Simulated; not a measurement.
**PbCN2: the band gap up the ladder of functionals**

An exercise on one series of results from a longer session: the logs are not shown, and one member is left open.

Code: an electronic-structure code. PAW datasets, plane waves. (Simulation; spin polarisation is off.)

### The system as given

The cell was relaxed beforehand with r2SCAN+rVV10.

The symmetry is Pnma (No. 62, orthorhombic); a = 5.534 Å, b = 3.830 Å, c = 11.722 Å in the conventional setting, 15.53 Å³ an atom. Near Pb stand 5 N at 2.35–2.63 Å; near C stand 2 N at 1.22–1.24 Å; near N stand 1 C at 1.24 Å; near N stand 1 C at 1.22 Å.

Structure file:

```cif
data_structure
_symmetry_space_group_name_H-M 'Pnma'
_symmetry_Int_Tables_number 62
_cell_length_a 5.5337
_cell_length_b 3.8301
_cell_length_c 11.7220
_cell_angle_alpha 90.000
_cell_angle_beta 90.000
_cell_angle_gamma 90.000
_cell_volume 248.44
loop_
_atom_site_label
_atom_site_type_symbol
_atom_site_symmetry_multiplicity
_atom_site_Wyckoff_symbol
_atom_site_fract_x
_atom_site_fract_y
_atom_site_fract_z
_atom_site_occupancy
Pb1 Pb 4 c 0.89020 0.25000 0.13770 1
C1 C 4 c 0.61852 0.25000 0.90047 1
N1 N 4 c 0.67248 0.75000 0.43929 1
N2 N 4 c 0.08115 0.75000 0.35733 1
```

The first run:

input.yaml reads:

```yaml
crystal:
  lattice:
    - [5.5336556072, 0.0, 0.0]
    - [0.0, 3.8301077031, 0.0]
    - [0.0, 0.0, 11.7220378257]
  atoms:
    - { symbol: Pb, position: [0.890201968, 0.25, 0.1376962814] }
    - { symbol: Pb, position: [0.109798032, 0.75, 0.8623037186] }
    - { symbol: Pb, position: [0.390201968, 0.25, 0.3623037186] }
    - { symbol: Pb, position: [0.609798032, 0.75, 0.6376962814] }
    - { symbol: C, position: [0.6185236493, 0.25, 0.9004658576] }
    - { symbol: C, position: [0.3814763507, 0.75, 0.0995341424] }
    - { symbol: C, position: [0.1185236493, 0.25, 0.5995341424] }
    - { symbol: C, position: [0.8814763507, 0.75, 0.4004658576] }
    - { symbol: "N", position: [0.6724794855, 0.75, 0.439285139] }
    - { symbol: "N", position: [0.3275205145, 0.25, 0.560714861] }
    - { symbol: "N", position: [0.1724794855, 0.75, 0.060714861] }
    - { symbol: "N", position: [0.8275205145, 0.25, 0.939285139] }
    - { symbol: "N", position: [0.0811453325, 0.75, 0.3573293023] }
    - { symbol: "N", position: [0.9188546675, 0.25, 0.6426706977] }
    - { symbol: "N", position: [0.5811453325, 0.75, 0.1426706977] }
    - { symbol: "N", position: [0.4188546675, 0.25, 0.8573293023] }
kpoints:
  mp_grid: { grid: [6, 6, 2] }
  band_path:
    path:
      - [[0.0, 0.0, 0.0], [0.5, 0.0, 0.0], [0.5, 0.5, 0.0], [0.0, 0.5, 0.0], [0.0, 0.0, 0.0], [0.0, 0.0, 0.5], [0.5, 0.0, 0.5], [0.5, 0.5, 0.5], [0.0, 0.5, 0.5], [0.0, 0.0, 0.5]]
      - [[0.5, 0.0, 0.0], [0.5, 0.0, 0.5]]
      - [[0.0, 0.5, 0.0], [0.0, 0.5, 0.5]]
      - [[0.5, 0.5, 0.0], [0.5, 0.5, 0.5]]
    npoints: 10
hamiltonian:
  xc: pbe
scf:
  occupations: { method: fermi_dirac, width: 0.02 }
  n_extra_bands: 8
output:
  forces: true
  stress: true
  eigenvalues: true
```

Steps of the session up to this table: PBE bands along the symmetry lines; Single point with r2SCAN; HSE06 at the same geometry; PBE+SOC; PBE0 at the same geometry.

One of the session's tables, all rows but one given; the rest of the session is left out.

| level | gap (eV) |
| --- | --- |
| PBE | 1.73 |
| r2SCAN | 2.02 |
| HSE06 | ? |
| PBE+SOC | 1.60 |
| PBE0 | 3.19 |

**Question.** Estimate the row for HSE06.

As computed: gap (eV): 2.51. In the column «gap (eV)» it lies between r2SCAN (2.02) and PBE0 (3.19).

Meshes: PBE 6×6×2, r2SCAN 6×6×2, HSE06 4×4×2, PBE+SOC 6×6×2, PBE0 4×4×2

The gap runs from 1.60 eV (PBE+SOC) to 3.19 eV (PBE0). Against HSE06, PBE is short by 0.78 eV, at 69 % of it, and r2SCAN 80 %. PBE0 lies 0.68 eV above HSE06, which differs from it by screening the long-range exchange.

Caveats from the session: Warnings in the runs' records: stress scf threshold loose, stress exchange threshold loose.

Cost: 5 timed runs behind this (inputs of 16 atoms) took 33 s to 5.2 min of wall time each (median 41 s), on one NVIDIA H100 GPU, with one thread of AMD EPYC 7R13 (Zen 3). For example: r2SCAN single point, 33 s; PBE band structure, 41 s; PBE0 single point, 3.1 min; HSE06 single point, 5.2 min. The times give a sense of scale, and aren't a controlled comparison. The hosts were shared, so the times are rough. The program was a development build.
